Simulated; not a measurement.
The system is Ta2Se.

```
CELL_PARAMETERS angstrom
3.37500 0.00000 0.00000
0.00000 3.37500 0.00000
0.00000 0.00000 9.83200
ATOMIC_POSITIONS crystal
Ta 0.00000 0.50000 0.92240
Ta 0.50000 0.00000 0.07760
Ta 0.00000 0.50000 0.24470
Ta 0.50000 0.00000 0.75530
Se 0.00000 0.50000 0.63350
Se 0.50000 0.00000 0.36650
```

- Program: an electronic-structure code
- Task: relaxation of cell and atoms
- Functional: PBEsol
- Dispersion: D4
- Potentials or basis: built-in PAW
- Cutoff: 420 eV (not typed: the program's choice for these potentials)
- k mesh: 8 × 8 × 3
- Occupations: fermi-dirac, width 0.05 eV
- Spin: no spin polarisation

At the start: volume 18.67 Å³/atom.

Task: Where does the relaxation end?

Result: It ends after 7 steps and the volume is 17.96 Å³/atom (-3.8 %); space group P4/nmm (No. 129, to 0.05 Å).

The path:
| step | energy change (eV) | largest force (eV/Å) | volume (Å³) |
| --- | --- | --- | --- |
| 1 | 0.0000 | 0.1664 | 111.99 |
| 2 | -0.0487 | 0.1183 | 108.43 |
| 3 | -0.0511 | 0.0596 | 108.30 |
| 4 | -0.0520 | 0.0216 | 107.53 |
| 5 | -0.0521 | 0.0121 | 107.73 |
| 6 | -0.0521 | 0.0035 | 107.77 |
| 7 | -0.0511 | 0.0035 | 107.77 |

Final structure:
```yaml
crystal:
  lattice:
    - [3.34634, 0.00000, 0.00000]
    - [0.00000, 3.34634, 0.00000]
    - [0.00000, 0.00000, 9.62420]
  atoms:
    - { symbol: Ta, position: [0.00000, 0.50000, 0.92199] }
    - { symbol: Ta, position: [0.50000, 0.00000, 0.07801] }
    - { symbol: Ta, position: [0.00000, 0.50000, 0.24789] }
    - { symbol: Ta, position: [0.50000, 0.00000, 0.75211] }
    - { symbol: Se, position: [0.00000, 0.50000, 0.62851] }
    - { symbol: Se, position: [0.50000, 0.00000, 0.37149] }
```

Caveat: the plane-wave basis is chosen anew once the cell has moved, so the energies of steps on either side of that aren't comparable; pairwise dispersion overbinds metals, which lowers pressure and volume; the PAW data sets come from PBE, with cores solved anew for the run's functional, which leaves a small shift of forces and pressure.

The PBEsol+D4 cell relaxation behind this (6 atoms in its input) took 1.8 min (wall time) on 2 threads of Intel Xeon at 2.5 GHz (Skylake/Cascade Lake), with a peak memory of 0.53 GiB. Command: `dft run input.yaml --threads 2 --pin off --max-ram 5632MiB --backend cpu --events-out ev --progress --plain --runs-dir out`. The host was shared, and the program was a development build.
